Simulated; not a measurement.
SO2 on the (110) surface of PbS, space group Fm-3m (No. 225) (top face towards +c; held atoms: 1, 2, 3, 4, 5, 6, 7, 8), one molecule per 49.8 Å². Starting structure (heteroatom down, lowest atom O over a top Pb site; the molecule's atoms stand last):

```xyz
19
Lattice="8.3923 0.0000 0.0000 0.0000 5.9343 0.0000 0.0000 0.0000 26.5829" Properties=species:S:1:pos:R:3 pbc="T T T"
Pb    2.0981    2.9671    8.0000
Pb    6.2942    2.9671    8.0000
S     2.0981    0.0000    8.0000
S     6.2942    0.0000    8.0000
Pb    4.1962    0.0000   10.0981
Pb    0.0000    0.0000   10.0981
S     4.1962    2.9671   10.0981
S     0.0000    2.9671   10.0981
Pb    6.2942    2.9671   12.4916
Pb    2.0981    2.9671   12.4916
S     6.2942    0.0000   12.5396
S     2.0981    0.0000   12.5396
Pb    0.0000    0.0000   14.3696
Pb    4.1962    0.0000   14.3696
S     0.0000    2.9671   14.3355
S     4.1962    2.9671   14.3355
O     0.3912    0.2025   19.2783
S    -0.3912   -0.2025   18.2611
O     0.0000    0.0000   16.9896
```

The calculation used an electronic-structure code, DFT PBE+D3(BJ), scalar-relativistic, plane waves, PAW. Cutoff 420 eV; k points 2×3×1 on the computed 19-atom cell (Γ-centred); Gaussian smearing, width 0.05 eV; no spin polarisation. A dipole correction removes the field between periodic images along c.

E_ads is per molecule, from the clean relaxed slab and the free relaxed molecule; negative means bound; no zero-point or thermal terms, forces under 0.04 eV/Å, and the free molecule is spin-polarised where open-shell. Heights count from the highest slab atom.

(1) What does it relax to?

Each end is the local minimum that its start leads to.

Results:

(1) E_ads = -0.82 eV; the molecule stays whole. Final structure after 40 steps:

```xyz
19
Lattice="8.3923 0.0000 0.0000 0.0000 5.9343 0.0000 0.0000 0.0000 26.5829" Properties=species:S:1:pos:R:3 pbc="T T T"
Pb    2.0981    2.9671    8.0000
Pb    6.2942    2.9671    8.0000
S     2.0981    0.0000    8.0000
S     6.2942    0.0000    8.0000
Pb    4.1962    0.0000   10.0981
Pb    0.0000    0.0000   10.0981
S     4.1962    2.9671   10.0981
S     0.0000    2.9671   10.0981
Pb    6.2892    2.9707   12.4200
Pb    2.1735    2.9878   12.4172
S     6.3301    0.0224   12.5505
S     2.1320   -0.0186   12.4802
Pb    0.0527    0.0832   14.3639
Pb    4.2906   -0.1679   14.4659
S    -0.0007    3.0078   14.3060
S     4.2045    2.9989   14.2549
O    -0.3334   -2.3656   17.4892
S    -1.3844   -2.3720   16.4730
O    -1.8444   -0.9923   16.0902
```

Wall-clock times, where recorded: PBE+D3(BJ) cell relaxation (2 atoms), 2.7 s; PBE+D3(BJ) single point (3 runs, 3 to 19 atoms), 3.5 to 25 s each; PBE+D3(BJ) relaxation (4 runs, 16 to 19 atoms), 50 s to 13 min each. They ran on 4 threads of Intel Xeon Platinum 8488C (Sapphire Rapids). Launch command: `dft run input.yaml --threads 4 --pin off --max-ram 10240MiB --backend cpu --events-out ev --progress --plain --runs-dir out`. Each time covers all that its run computed. The hosts were shared, so the times are rough. The program was a development build.
